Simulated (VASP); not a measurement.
Wanted: the native input for a VASP 6.6.1 run.

```
Task                   : single point
Functional             : PBE
Potentials or basis    : VASP PAW PBE potentials, release 64 (Ta_pv, P)
Cutoff                 : 520 eV
k mesh                 : 11 × 11 × 11
Occupations            : fermi-dirac, width 0.05 eV
Spin                   : no spin polarisation
Further INCAR settings : ALGO = Normal; EDIFF = 1e-07; NBANDS = 24
```

The structure of TaP lies in POSCAR:

```
TaP
1.0
   -1.6624996000      1.6624996000      5.7006965200
    1.6624996000     -1.6624996000      5.7006965200
    1.6624996000      1.6624996000     -5.7006965200
Ta P
2 2
Direct
    0.7495844200      0.7495844200      0.0000000000
    0.4995844200      0.9995844200      0.5000000000
    0.1664175700      0.1664175700      0.0000000000
    0.9164175700      0.4164175700      0.5000000000
```

The cell is a database's computed one.

These files were run (other wordings do the same):

INCAR

```
SYSTEM = TaP
  PREC = Accurate
  ENCUT = 520
  EDIFF = 1E-7
  ISMEAR = -1
  SIGMA = 0.05
  LREAL = .False.
  LASPH = .True.
  NELM = 80
  ALGO = Normal
  ISIF = 2
  LWAVE = .False.
  LCHARG = .False.
  GGA = PE
  NBANDS = 24
```

KPOINTS

```
regular mesh
0
Gamma
  11 11 11
  0 0 0
```

Potentials or basis: VASP PAW PBE potentials, release 64 (Ta_pv, P).

The run is started by

```sh
$ cat potpaw_PBE.64/Ta_pv/POTCAR potpaw_PBE.64/P/POTCAR > POTCAR
$ mpirun -np 1 vasp_std > vasp.out
```

Results of the run:

| Quantity | Value |
| --- | --- |
| Pressure | 1.8 GPa |
| Largest force | 0.012 eV/Å |
| Band gap on the k mesh | none (metal or under the smearing width) |

Run time: 5.9 min on 1 thread of Intel(R) Xeon(R) Platinum 8488C (Sapphire Rapids), with other jobs on the host, peak memory 0.41 GiB.
